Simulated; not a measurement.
Crystal: ErBi.

```
Bi Er
1.0
     0.00000    3.09300    3.09300
     3.09300    0.00000    3.09300
     3.09300    3.09300    0.00000
Bi Er
1 1
Cartesian
  0.0000 0.0000 0.0000
  3.0930 3.0930 3.0930
```

Alike in all runs: program unnamed; functional PBEsol; potentials or basis built-in PAW; cutoff 420 eV (not typed: the program's choice for these potentials); k mesh 8 × 8 × 8; occupations fermi-dirac, width 0.05 eV.

The same cell was started in several ways:

```tsv
start	free energy over the lowest (meV/atom)	net moment (μB)	site or absolute moments (μB)	gap
collinear spin, ferromagnetic start of up to 3 μB	0.0	2.64	Bi +0.01; Er +2.59	none (metal or under the smearing width)
collinear spin, random start of up to 0.46 μB	0.0	-2.64	Bi -0.01; Er -2.59	none (metal or under the smearing width)
collinear spin, ferromagnetic start of up to 4.5 μB	0.0	2.64	Bi +0.01; Er +2.59	none (metal or under the smearing width)
no spin polarisation	605.8	-	-	none (metal or under the smearing width)
```

Allowing spin polarisation gains 606 meV/atom. A still lower state may exist.

Caveats: spin-orbit coupling is left out, which moves the levels of the heavy elements; without U or exact exchange the f levels are misplaced, which can close gaps and shift moments and volumes; the magnetic or orbital state may not be the lowest (some runs).

Timing: 4 timed runs behind this (PBEsol single point; inputs of 2 atoms) needed 1.4 s to 2.4 min of wall time each, on 2 threads of Arm Neoverse V2. Launch command: `dft run input.yaml --threads 2 --pin off --max-ram 5632MiB --backend cpu --events-out ev --progress --plain --runs-dir out`. The hosts were shared, and the program was a development build.
